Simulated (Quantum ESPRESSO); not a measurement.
# AlRh (Pm-3m) in Quantum ESPRESSO: further runs

Runs on AlRh. Level: LDA. Tasks: single point, equation of state.

Program: Quantum ESPRESSO 7.5. These are calculated values, not measurements. Logs are shortened: lines on timing, memory, paths and dates and some standing lists are left out, and cuts for length are marked.

## (1) The crystal as given

It takes space group Pm-3m (No. 221, cubic). Conventional cell: a = 2.977 Å, b = 2.977 Å, c = 2.977 Å, α = 90.00°, β = 90.00°, γ = 90.00°. Rh (site symmetry m-3m) has 8 Al at 2.58 Å as nearest neighbours. Al (site symmetry m-3m) is surrounded by 8 Rh at 2.58 Å.

The cell comes from a database or a generator and needn't be the stable form of this composition.

## (2) Single point, LDA, 12.40 Å³/atom

pw.in

```
&CONTROL
  calculation = 'scf'
  prefix = 'pwscf'
  outdir = './tmp'
  pseudo_dir = './pseudo'
  tprnfor = .true.
  tstress = .true.
  disk_io = 'nowf'
/
&SYSTEM
  ibrav = 0
  nat = 2
  ntyp = 2
  ecutwfc = 45
  ecutrho = 360
  nbnd = 15
  occupations = 'smearing'
  smearing = 'fd'
  degauss = 0.00367493
/
&ELECTRONS
  conv_thr = 4d-10
  electron_maxstep = 120
  mixing_beta = 0.5
/
ATOMIC_SPECIES
Rh   102.9055 rh_lda_v1.4.uspp.F.UPF
Al    26.9815 al_lda_v1.uspp.F.UPF
CELL_PARAMETERS angstrom
   2.9165437328    0.0000000000    0.0000000000
   0.0000000000    2.9165437328    0.0000000000
   0.0000000000    0.0000000000    2.9165437328
ATOMIC_POSITIONS crystal
Rh     0.5000000000    0.5000000000    0.5000000000
Al     0.0000000000    0.0000000000    0.0000000000
K_POINTS automatic
9 9 9 0 0 0
```

Potentials or basis: GBRV 1.5 LDA.

Launch:

```bash
$ OMP_NUM_THREADS=1 mpirun -n 2 pw.x -nk 2 -in pw.in > pw.out
```

pw.out:

```text
This program is part of the open-source Quantum ESPRESSO suite
     for quantum simulation of materials; please cite
[... 13 lines left out ...]
     --------------------
     sticks:   dense  smooth     PW     G-vecs:    dense   smooth      PW
     Sum         869     437    137                19309     6859    1237

     Using Slab Decomposition

     bravais-lattice index     =            0
     lattice parameter (alat)  =       5.5115  a.u.
     unit-cell volume          =     167.4180 (a.u.)^3
     number of atoms/cell      =            2
     number of atomic types    =            2
     number of electrons       =        18.00
     number of Kohn-Sham states=           15
     kinetic-energy cutoff     =      45.0000  Ry
     charge density cutoff     =     360.0000  Ry
     scf convergence threshold =      4.0E-10
     mixing beta               =       0.5000
     number of iterations used =            8  plain     mixing
     Exchange-correlation= SLA  PZ   NOGX NOGC
                           (   1   1   0   0   0   0   0)

     celldm(1)=   5.511469  celldm(2)=   0.000000  celldm(3)=   0.000000
     celldm(4)=   0.000000  celldm(5)=   0.000000  celldm(6)=   0.000000

     crystal axes: (cart. coord. in units of alat)
               a(1) = (   1.000000   0.000000   0.000000 )
               a(2) = (   0.000000   1.000000   0.000000 )
               a(3) = (   0.000000   0.000000   1.000000 )

     reciprocal axes: (cart. coord. in units 2 pi/alat)
               b(1) = (  1.000000  0.000000  0.000000 )
               b(2) = (  0.000000  1.000000  0.000000 )
               b(3) = (  0.000000  0.000000  1.000000 )

     PseudoPot. # 1 for Rh read from file:
     rh_lda_v1.4.uspp.F.UPF
     Pseudo is Ultrasoft + core correction, Zval = 15.0
     Generated by new atomic code, or converted to UPF format
     Using radial grid of  969 points,  7 beta functions with:
                l(1) =   0
                l(2) =   0
                l(3) =   1
                l(4) =   1
                l(5) =   2
                l(6) =   2
                l(7) =   2
     Q(r) pseudized with  8 coefficients,  rinner =    1.200   1.200   1.200
                                                       1.200   1.200

     PseudoPot. # 2 for Al read from file:
     al_lda_v1.uspp.F.UPF
     Pseudo is Ultrasoft + core correction, Zval =  3.0
     Generated by new atomic code, or converted to UPF format
     Using radial grid of  893 points,  3 beta functions with:
                l(1) =   0
                l(2) =   1
                l(3) =   2
     Q(r) pseudized with  8 coefficients,  rinner =    0.900   0.900   0.900
                                                       0.900   0.900

     atomic species   valence    mass     pseudopotential
     Rh               15.00   102.90550     Rh( 1.00)
     Al                3.00    26.98150     Al( 1.00)

     48 Sym. Ops., with inversion, found

   Cartesian axes

     site n.     atom                  positions (alat units)
         1        Rh     tau(   1) = (   0.5000000   0.5000000   0.5000000  )
         2        Al     tau(   2) = (   0.0000000   0.0000000   0.0000000  )

     number of k points=    35  Fermi-Dirac smearing, width (Ry)=  0.0037
                       cart. coord. in units 2pi/alat
        k(    1) = (   0.0000000   0.0000000   0.0000000), wk =   0.0027435
        k(    2) = (   0.0000000   0.0000000   0.1111111), wk =   0.0164609
        k(    3) = (   0.0000000   0.0000000   0.2222222), wk =   0.0164609
        k(    4) = (   0.0000000   0.0000000   0.3333333), wk =   0.0164609
        k(    5) = (   0.0000000   0.0000000   0.4444444), wk =   0.0164609
        k(    6) = (   0.0000000   0.1111111   0.1111111), wk =   0.0329218
[... 27 lines left out ...]
        k(   34) = (   0.3333333   0.4444444   0.4444444), wk =   0.0658436
        k(   35) = (   0.4444444   0.4444444   0.4444444), wk =   0.0219479

     Dense  grid:    19309 G-vectors     FFT dimensions: (  36,  36,  36)

     Smooth grid:     6859 G-vectors     FFT dimensions: (  24,  24,  24)

     Initial potential from superposition of free atoms

     starting charge      17.4977, renormalised to      18.0000

     negative rho (up, down):  5.143E-02 0.000E+00
     Starting wfcs are   16 randomized atomic wfcs

     Self-consistent Calculation

     iteration #  1     ecut=    45.00 Ry     beta= 0.50
     Davidson diagonalization with overlap
     ethr =  1.00E-02,  avg # of iterations =  4.8

     negative rho (up, down):  5.372E-02 0.000E+00

     total energy              =    -177.75515748 Ry
     estimated scf accuracy    <       0.91568534 Ry

     iteration #  2     ecut=    45.00 Ry     beta= 0.50
     Davidson diagonalization with overlap
     ethr =  5.09E-03,  avg # of iterations =  2.0

     negative rho (up, down):  5.277E-02 0.000E+00

     total energy              =    -178.00572480 Ry
     estimated scf accuracy    <       0.85440138 Ry
[... 46 lines left out ...]
     iteration #  8     ecut=    45.00 Ry     beta= 0.50
     Davidson diagonalization with overlap
     ethr =  9.77E-11,  avg # of iterations =  2.2

     negative rho (up, down):  5.286E-02 0.000E+00

     total energy              =    -178.15084033 Ry
     estimated scf accuracy    <          1.6E-09 Ry

     iteration #  9     ecut=    45.00 Ry     beta= 0.50
     Davidson diagonalization with overlap
     ethr =  8.94E-12,  avg # of iterations =  1.6

     negative rho (up, down):  5.286E-02 0.000E+00

     End of self-consistent calculation

          k = 0.0000 0.0000 0.0000 (   847 PWs)   bands (ev):

   -29.2268 -29.2268 -29.2268   6.1951  12.1369  12.1369  15.7502  15.7502
    15.7502  22.7769  22.7769  22.7769  27.4883  27.4883  31.9656

          k = 0.0000 0.0000 0.1111 (   843 PWs)   bands (ev):

   -29.2494 -29.2249 -29.2249   6.4415  12.2145  12.2264  15.4994  15.4994
    15.7764  21.5935  23.2194  23.2194  27.0554  28.3844  32.7379

          k = 0.0000 0.0000 0.2222 (   852 PWs)   bands (ev):

   -29.3062 -29.2199 -29.2199   7.1531  12.3487  12.4204  14.9506  14.9506
    15.8436  19.7008  24.3445  24.3445  26.0518  29.4182  33.9847

          k = 0.0000 0.0000 0.3333 (   852 PWs)   bands (ev):

   -29.3703 -29.2143 -29.2143   8.2496  12.0680  12.6739  14.4269  14.4269
    15.9215  18.3992  25.0204  25.8300  25.8300  30.0357  31.8089
[... 143 lines left out ...]
   -29.3783 -29.3354 -29.3330  10.7131  11.8107  11.9333  15.2434  15.5317
    17.2827  19.3565  21.5376  22.7779  25.1003  25.7421  27.5957

          k = 0.3333 0.4444 0.4444 (   869 PWs)   bands (ev):

   -29.3737 -29.3733 -29.3297  10.8130  11.6336  11.6809  15.4570  16.6738
    18.2043  19.5643  20.6251  21.6611  24.8602  26.3510  26.4121

          k = 0.4444 0.4444 0.4444 (   870 PWs)   bands (ev):

   -29.3691 -29.3686 -29.3686  11.1038  11.3068  11.3068  16.7491  16.7491
    19.2929  19.8993  20.7110  20.7110  24.9750  24.9750  25.3844

     the Fermi energy is    17.5207 ev

!    total energy              =    -178.15084033 Ry
     estimated scf accuracy    <          7.9E-11 Ry
     smearing contrib. (-TS)   =      -0.00015427 Ry
     internal energy E=F+TS    =    -178.15068607 Ry

     The total energy is F=E-TS. E is the sum of the following terms:
     one-electron contribution =     -48.14611254 Ry
     hartree contribution      =      37.93912866 Ry
     xc contribution           =     -34.38550512 Ry
     ewald contribution        =    -133.55819706 Ry

     convergence has been achieved in   9 iterations

     negative rho (up, down):  5.286E-02 0.000E+00

     Forces acting on atoms (cartesian axes, Ry/au):

     atom    1 type  1   force =     0.00000000    0.00000000    0.00000000
     atom    2 type  2   force =     0.00000000    0.00000000    0.00000000

     Total force =     0.000000     Total SCF correction =     0.000000

     Computing stress (Cartesian axis) and pressure

     negative rho (up, down):  5.286E-02 0.000E+00
          total   stress  (Ry/bohr**3)                   (kbar)     P=       83.87
   0.00057015   0.00000000   0.00000000           83.87        0.00        0.00
   0.00000000   0.00057015   0.00000000            0.00       83.87        0.00
   0.00000000   0.00000000   0.00057015            0.00        0.00       83.87

=------------------------------------------------------------------------------=
   JOB DONE.
=------------------------------------------------------------------------------=
```

Run time: 5.9 s. Hardware: 2 MPI ranks of Intel Xeon Platinum 8488C (Sapphire Rapids), shared host; peak memory 0.22 GiB.

Results:

```yaml
Free_energy: -2423.8657 eV
Pressure: 8.4 GPa
Band_gap_on_the_k_mesh: none (metal or under the smearing width)
```

## (3) Single point, LDA, 12.67 Å³/atom

pw.in: that of step 2 with these lines changed.

```diff
@@ -29,5 +29,5 @@
 CELL_PARAMETERS angstrom
-   2.9165437328    0.0000000000    0.0000000000
-   0.0000000000    2.9165437328    0.0000000000
-   0.0000000000    0.0000000000    2.9165437328
+   2.9370834499    0.0000000000    0.0000000000
+   0.0000000000    2.9370834499    0.0000000000
+   0.0000000000    0.0000000000    2.9370834499
 ATOMIC_POSITIONS crystal
```

Potentials or basis: GBRV 1.5 LDA.

Launch:

```bash
$ OMP_NUM_THREADS=1 mpirun -n 2 pw.x -nk 2 -in pw.in > pw.out
```

Wall time 5.7 s (2 MPI ranks of Intel Xeon Platinum 8488C (Sapphire Rapids), shared host); peak memory 0.22 GiB.

It converged, with:

* Free energy: -2423.8846 eV
* Pressure: 3.1 GPa
* Band gap on the k mesh: none (metal or under the smearing width)

## (4) Single point, LDA, 12.93 Å³/atom

pw.in: that of step 3 with these lines changed.

```diff
@@ -29,5 +29,5 @@
 CELL_PARAMETERS angstrom
-   2.9370834499    0.0000000000    0.0000000000
-   0.0000000000    2.9370834499    0.0000000000
-   0.0000000000    0.0000000000    2.9370834499
+   2.9573398379    0.0000000000    0.0000000000
+   0.0000000000    2.9573398379    0.0000000000
+   0.0000000000    0.0000000000    2.9573398379
 ATOMIC_POSITIONS crystal
```

Launch:

```bash
$ OMP_NUM_THREADS=1 mpirun -n 2 pw.x -nk 2 -in pw.in > pw.out
```

Wall time 6.1 s (2 MPI ranks of Intel Xeon Platinum 8488C (Sapphire Rapids), shared host); peak memory 0.22 GiB.

Results (log left out):

```yaml
Free_energy: -2423.8869 eV
Pressure: -1.7 GPa
Band_gap_on_the_k_mesh: none (metal or under the smearing width)
```

## (5) Single point, LDA, 13.20 Å³/atom

pw.in: that of step 4 with these lines changed.

```diff
@@ -29,5 +29,5 @@
 CELL_PARAMETERS angstrom
-   2.9573398379    0.0000000000    0.0000000000
-   0.0000000000    2.9573398379    0.0000000000
-   0.0000000000    0.0000000000    2.9573398379
+   2.9773224700    0.0000000000    0.0000000000
+   0.0000000000    2.9773224700    0.0000000000
+   0.0000000000    0.0000000000    2.9773224700
 ATOMIC_POSITIONS crystal
```

Launch:

```bash
$ OMP_NUM_THREADS=1 mpirun -n 2 pw.x -nk 2 -in pw.in > pw.out
```

Run time: 5.5 s. Hardware: 2 MPI ranks of Intel Xeon Platinum 8488C (Sapphire Rapids), shared host; peak memory 0.22 GiB.

Results (log left out):

| Item | Value |
| --- | --- |
| Free energy | -2423.8746 eV |
| Pressure | -5.9 GPa |
| Band gap on the k mesh | none (metal or under the smearing width) |

## (6) Single point, LDA, 13.46 Å³/atom

pw.in: that of step 5 with these lines changed.

```diff
@@ -29,5 +29,5 @@
 CELL_PARAMETERS angstrom
-   2.9773224700    0.0000000000    0.0000000000
-   0.0000000000    2.9773224700    0.0000000000
-   0.0000000000    0.0000000000    2.9773224700
+   2.9970404120    0.0000000000    0.0000000000
+   0.0000000000    2.9970404120    0.0000000000
+   0.0000000000    0.0000000000    2.9970404120
 ATOMIC_POSITIONS crystal
```

Potentials or basis: GBRV 1.5 LDA.

Launch:

```bash
$ OMP_NUM_THREADS=1 mpirun -n 2 pw.x -nk 2 -in pw.in > pw.out
```

It took 5.6 s on 2 MPI ranks of Intel Xeon Platinum 8488C (Sapphire Rapids), shared host; peak memory 0.22 GiB.

It converged, with:

```yaml
Free_energy: -2423.8491 eV
Pressure: -9.6 GPa
Band_gap_on_the_k_mesh: none (metal or under the smearing width)
```

## (7) Single point, LDA, 13.72 Å³/atom

pw.in: that of step 6 with these lines changed.

```diff
@@ -29,5 +29,5 @@
 CELL_PARAMETERS angstrom
-   2.9970404120    0.0000000000    0.0000000000
-   0.0000000000    2.9970404120    0.0000000000
-   0.0000000000    0.0000000000    2.9970404120
+   3.0165022587    0.0000000000    0.0000000000
+   0.0000000000    3.0165022587    0.0000000000
+   0.0000000000    0.0000000000    3.0165022587
 ATOMIC_POSITIONS crystal
```

Launch:

```bash
$ OMP_NUM_THREADS=1 mpirun -n 2 pw.x -nk 2 -in pw.in > pw.out
```

It took 5.4 s on 2 MPI ranks of Intel Xeon Platinum 8488C (Sapphire Rapids), shared host; peak memory 0.24 GiB.

It converged, with:

| Quantity | Value |
| --- | --- |
| Free energy | -2423.8119 eV |
| Pressure | -13.0 GPa |
| Band gap on the k mesh | none (metal or under the smearing width) |

## (8) Single point, LDA, 13.99 Å³/atom

pw.in: that of step 7 with these lines changed.

```diff
@@ -29,5 +29,5 @@
 CELL_PARAMETERS angstrom
-   3.0165022587    0.0000000000    0.0000000000
-   0.0000000000    3.0165022587    0.0000000000
-   0.0000000000    0.0000000000    3.0165022587
+   3.0357161669    0.0000000000    0.0000000000
+   0.0000000000    3.0357161669    0.0000000000
+   0.0000000000    0.0000000000    3.0357161669
 ATOMIC_POSITIONS crystal
```

Launch:

```bash
$ OMP_NUM_THREADS=1 mpirun -n 2 pw.x -nk 2 -in pw.in > pw.out
```

It took 5.4 s on 2 MPI ranks of Intel Xeon Platinum 8488C (Sapphire Rapids), shared host; peak memory 0.24 GiB.

The run converged. Its results:

```
Free energy            : -2423.7642 eV
Pressure               : -16.0 GPa
Band gap on the k mesh : none (metal or under the smearing width)
```

## (9) Equation of state, LDA

Potentials or basis: GBRV 1.5 LDA.

No new run: the results of the series are fitted here.

Results:

```
Equilibrium volume                      : 12.84 Å³/atom
Bulk modulus                            : 226 GPa
Pressure derivative of the bulk modulus : 4.5
```

Energy against volume, from the lowest point:
| volume (Å³/atom) | energy (meV/atom) |
| --- | --- |
| 12.404 | 10.63 |
| 12.668 | 1.18 |
| 12.932 | 0.00 |
| 13.196 | 6.16 |
| 13.460 | 18.91 |
| 13.724 | 37.50 |
| 13.988 | 61.38 |
